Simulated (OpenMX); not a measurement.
CuO (Tenorite) under changes of volume

One of the cells (10.135 Å³/atom); the others are scaled copies at fixed shape and fractional positions:

```
CELL_PARAMETERS angstrom
2.34185 -1.71130 0.00000
2.34185 1.71130 0.00000
-0.85003 0.00000 5.05787
ATOMIC_POSITIONS crystal
Cu 0.50000 0.00000 0.50000
Cu 0.00000 0.50000 0.00000
O 0.41840 0.58160 0.75000
O 0.58160 0.41840 0.25000
```

| Item | Value |
| --- | --- |
| Program | OpenMX 3.8.5 |
| Functional | LDA |
| Potentials or basis | OpenMX 2013 LDA set, Cu6.0H-s3p2d2, O6.0-s2p2d1, fixed grid of 36 × 36 × 70 points |
| k mesh | 11 × 11 × 5 |
| Occupations | fermi-dirac, width 0.05 eV |
| Spin | no spin polarisation |

```csv
volume (Å³/atom),energy over the lowest point (meV/atom),largest force (eV/Å)
9.527,4.26,0.156
9.730,0.00,0.230
9.932,1.22,0.301
10.135,7.30,0.366
10.338,?,?
10.540,32.00,0.476
10.743,49.74,0.525
```

Question: What does the run at 10.338 Å³/atom give?

Answer: Energy over the lowest point 17.73 meV/atom; largest force 0.421 eV/Å.

Worked out: A Birch-Murnaghan fit of order 3 (a polynomial in V^(-2/3)) to the other rows has its minimum at 9.78 Å³/atom with B0 = V·E''(V) = 202 GPa and B' = 4.6 at fixed shape and positions, which overstates the stiffness. It gives 17.76 meV/atom at 10.338 Å³/atom, against the run's 17.73.

Energies are extrapolated to zero smearing.

Caveats: the basis of atomic orbitals isn't converged, which shifts pressures, moduli and gaps; the run has no spin polarisation.

Run times: 7 timed runs behind this (LDA single point; inputs of 4 atoms) took 5.2 to 5.9 min of wall time each (median 5.3 min), on one thread of Intel Xeon Platinum 8259CL (Skylake/Cascade Lake). Launch command: `openmx CuO.dat -nt 1 > CuO.std`. The hosts were shared, so the times are rough.
